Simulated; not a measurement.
Li2Se: the effect of target pressure

Li2Se:

```
Se Li
1.0
     0.00000    3.00250    3.00250
     3.00250    0.00000    3.00250
     3.00250    3.00250    0.00000
Se Li
1 2
Cartesian
  0.0000 0.0000 0.0000
  4.5038 4.5038 4.5038
  1.5012 1.5012 1.5012
```

Alike in all runs:

- Program: an electronic-structure code
- Task: relaxation of cell and atoms
- Functional: PBEsol
- Potentials or basis: all-electron LAPW, scalar-relativistic
- Basis error allowed: 0.002 eV/atom
- k mesh: 8 × 8 × 8
- Occupations: fermi-dirac, width 0.05 eV
- Spin: no spin polarisation

Each run relaxes the cell or the atoms first.

Question: One run gave: relaxed volume 15.62 Å³/atom; gap on the mesh 2.69 eV. Which target pressure did it use?
A. 5 GPa
B. 30 GPa
C. 20 GPa
D. 0 GPa
E. 10 GPa

Answer: A.

| target pressure | relaxed volume (Å³/atom) | gap on the mesh (eV) |
| --- | --- | --- |
| 0 GPa | 17.50 | 2.81 |
| 5 GPa | 15.62 | 2.69 |
| 10 GPa | 14.41 | 2.58 |
| 20 GPa | 12.83 | 2.37 |
| 30 GPa | 11.79 | 2.19 |

Caveats: the volume moved by over 15 % (some runs).

A k mesh can miss the band edges.

Run times: 5 timed runs behind this (PBEsol cell relaxation; inputs of 3 atoms) took 5.5 to 9.7 s of wall time each (median 8.4 s), on 2 threads of Arm Neoverse V1. The hosts were shared, so the times are rough. The program was a development build.
